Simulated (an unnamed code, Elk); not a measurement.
## What spin–orbit coupling does to the bands of ScAg

```yaml
crystal:
  lattice:
    - [3.42110, 0.00000, 0.00000]
    - [0.00000, 3.42110, 0.00000]
    - [0.00000, 0.00000, 3.42110]
  atoms:
    - { symbol: Sc, position: [0.50000, 0.50000, 0.50000] }
    - { symbol: Ag, position: [0.00000, 0.00000, 0.00000] }
```

Atom numbers follow the list: Sc1, Ag2.

Structure from Materials Project entry mp-11237 (possibly hypothetical), not relaxed further.

All numbers are computed: DFT, PBE, all-electron APW+lo, Dirac cores, scalar-relativistic bands (Elk 11.2.3 with local patches); DFT, PBE, all-electron APW+lo, Dirac cores, scalar-relativistic bands with second-variational spin-orbit coupling (Elk 11.2.3 with local patches).

Sampling and basis: a Γ-centred 10×10×10 k mesh, Fermi–Dirac smearing of 0.0816 eV, R·Kmax = 8 on the mean sphere radius, lmax = 10, no spin polarisation; the unnamed code's LAPW agrees with Elk's plain run of this crystal in finding no gap (where the two part, Elk's levels and gaps are left out).

Levels between -8 and 5 eV, each run counted from its own valence-band top where it has a gap, else its Fermi level. Scalar levels are listed once for both spins; with the coupling every spinor state is counted. Levels near the edges of the range can cross them.

**Question.** At Γ (0.000, 0.000, 0.000) the scalar-relativistic levels are -6.81, -5.67 (×2), -4.68 (×3), 0.53 (×2), 2.65 (×3). What are they with spin–orbit coupling?

**Answer.** -6.82 (×2), -5.75 (×4), -4.74 (×4), -4.46 (×2), 0.53 (×4), 2.63 (×4), 2.67 (×2).

**Question.** At X (0.000, 0.500, 0.000) the scalar-relativistic levels are -5.37, -5.35, -4.89 (×2), -4.56, -3.20, -2.45, 0.09, 1.11 (×2), 2.41, 3.44. What are they with spin–orbit coupling?

**Answer.** -5.48 (×2), -5.47 (×2), -4.93 (×2), -4.79 (×2), -4.47 (×2), -3.20 (×2), -2.44 (×2), 0.09 (×2), 1.08 (×2), 1.13 (×2), 2.41 (×2), 3.44 (×2).

**Question.** At R (0.500, 0.500, 0.500) the scalar-relativistic levels are -5.38 (×3), -4.14 (×2), -1.22 (×3), 3.16 (×2), 3.65. What are they with spin–orbit coupling?

**Answer.** -5.54 (×4), -5.20 (×2), -4.10 (×4), -1.32 (×2), -1.16 (×4), 3.16 (×4), 3.65 (×2).

Wall-clock times with 2 atoms in the input: unnamed code, 18 s, on one thread (processor not recorded). The unnamed code was a development build.
